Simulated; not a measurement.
Input, command and steps of a relaxation.

```yaml
crystal:
  lattice:
    - [4.7007470066, 0.0, 0.0]
    - [-2.3503735033, 4.0709663245, 0.0]
    - [0.0, 0.0, 2.9517793884]
  atoms:
    - { symbol: Zr, position: [0.0, 0.0, 0.0] }
    - { symbol: Co, position: [0.5, 0.0, 0.5] }
    - { symbol: Co, position: [0.5, 0.5, 0.5] }
    - { symbol: Co, position: [0.0, 0.5, 0.5] }
    - { symbol: B, position: [0.3333333333, 0.6666666667, 0.0] }
    - { symbol: B, position: [0.6666666667, 0.3333333333, 0.0] }
basis:
  ecutwfc: 420
kpoints:
  mp_grid: { grid: [9, 9, 12] }
hamiltonian:
  xc: pbe
scf:
  occupations: { method: gaussian, width: 0.1 }
output:
  forces: true
  stress: true
  eigenvalues: true
relax:
  adjacent_minimum: "off"
  f_tol: 0.01
  max_steps: 30
  cell: { stress_tol: 0.1, fix: [volume] }
```

```bash
dft run input.yaml --threads 1 --pin off --max-ram 2560MiB --backend cpu --events-out ev --progress --plain --runs-dir out
```

Theory: DFT PBE, scalar-relativistic, plane waves, PAW.

The volume is held at 0.91 times that of the relaxed cell.

Of 4 frames 3 are shown, positions in Å and forces in eV/Å; the SCF threshold varies from step to step. Steps run on the plane waves of an earlier cell, with a Pulay correction in the pressure. The basis is chosen afresh for the last frame, the zero of the energies, and at times for earlier ones too; energy and pressure step there, also at an unchanged geometry. Spin polarisation was left out; whether the Co atoms would carry moments isn't shown by this run.

```xyz
6
Lattice="4.7007 0.0000 0.0000 -2.3504 4.0710 0.0000 0.0000 0.0000 2.9518" Properties=species:S:1:pos:R:3:forces:R:3 pbc="T T T" step=1 free_energy_over_end_meV_per_atom=0.01 pressure_GPa=28.39
Zr    0.0000    0.0000    0.0000    0.0000    0.0000    0.0000
Co    2.3504    0.0000    1.4759    0.0000    0.0000    0.0000
Co    1.1752    2.0355    1.4759    0.0000    0.0000    0.0000
Co   -1.1752    2.0355    1.4759    0.0000    0.0000    0.0000
B     0.0000    2.7140    0.0000    0.0000    0.0000    0.0000
B     2.3504    1.3570    0.0000    0.0000    0.0000    0.0000
6
Lattice="4.7016 0.0000 0.0000 -2.3508 4.0717 0.0000 0.0000 0.0000 2.9507" Properties=species:S:1:pos:R:3:forces:R:3 pbc="T T T" step=2 free_energy_over_end_meV_per_atom=0.01 pressure_GPa=28.39
Zr    0.0000    0.0000    0.0000    0.0000    0.0000    0.0000
Co    2.3508    0.0000    1.4753    0.0000    0.0000    0.0000
Co    1.1754    2.0359    1.4753    0.0000    0.0000    0.0000
Co   -1.1754    2.0359    1.4753    0.0000    0.0000    0.0000
B     0.0000    2.7145    0.0000    0.0000    0.0000    0.0000
B     2.3508    1.3572    0.0000    0.0000    0.0000    0.0000
6
Lattice="4.7035 0.0000 0.0000 -2.3518 4.0734 0.0000 0.0000 0.0000 2.9483" Properties=species:S:1:pos:R:3:forces:R:3 pbc="T T T" step=4 free_energy_over_end_meV_per_atom=0.00 pressure_GPa=28.38
Zr    0.0000    0.0000    0.0000    0.0000    0.0000    0.0000
Co    2.3518    0.0000    1.4742    0.0000    0.0000    0.0000
Co    1.1759    2.0367    1.4742    0.0000    0.0000    0.0000
Co   -1.1759    2.0367    1.4742    0.0000    0.0000    0.0000
B     0.0000    2.7156    0.0000    0.0000    0.0000    0.0000
B     2.3518    1.3578    0.0000    0.0000    0.0000    0.0000
```

Run time: the PBE fixed-volume relaxation behind this (6 atoms in its input) took 44 s of wall time on one thread (processor not recorded). The program was a development build.
